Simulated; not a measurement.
The system is VClO.

```
CELL_PARAMETERS angstrom
3.30000 0.00000 0.00000
0.00000 3.78000 0.00000
0.00000 0.00000 7.91000
ATOMIC_POSITIONS crystal
V 0.50000 0.00000 0.88520
V 0.00000 0.50000 0.11480
Cl 0.00000 0.00000 0.67210
Cl 0.50000 0.50000 0.32790
O 0.00000 0.00000 0.04580
O 0.50000 0.50000 0.95420
```

Base run:

| Property | Result |
| --- | --- |
| Program | unnamed code |
| Functional | PBEsol |
| Potentials or basis | built-in PAW |
| Cutoff | 420 eV (not typed: the program's choice for these potentials) |
| k mesh | 8 × 7 × 4 |
| Occupations | fermi-dirac, width 0.05 eV |
| Spin | collinear spin, ferromagnetic start |
| Starting moments | [2.0, 2.0, 0.0, 0.0, 0.0, 0.0] μB |
| Hubbard terms | V d U = 2 eV |

Its results: band gap on the k mesh 0.67 eV, indirect (least direct gap 0.69 eV); pressure 0.2 GPa; net moment 4.00 μB per cell; site moments V +1.52; Cl -0.01; O -0.01 μB; largest force 0.044 eV/Å.

**Question.** After a change of settings the same cell gave: band gap on the k mesh 3.64 eV, indirect (least direct gap 3.98 eV); pressure 5.9 GPa; net moment 4.00 μB per cell; site moments V +1.57; Cl -0.03; O -0.04 μB; largest force 0.568 eV/Å. Which change was it?
A. hubbard terms from V d U = 2 eV to V d U = 6 eV
B. hubbard terms from V d U = 2 eV to none; hubbard projectors from ortho-atomic (the default) to none
C. hubbard terms from V d U = 2 eV to V d U = 8 eV

**Answer.** C.

Caveats: the magnetic or orbital state may not be the lowest; the PAW data sets come from PBE, with cores solved anew for the run's functional, which leaves a small shift of forces and pressure.

Wall-clock times with 6 atoms in the input: PBEsol band structure, 88 s; PBEsol+U band structure (7 runs), 4.7 to 7.8 min each. They ran on 2 threads of Arm Neoverse N1. Launch command: `dft run input.yaml --threads 2 --pin off --max-ram 5632MiB --backend cpu --events-out ev --progress --plain --runs-dir out`. Each time covers all that its run computed. The hosts were shared, so the times are rough. The program was a development build.
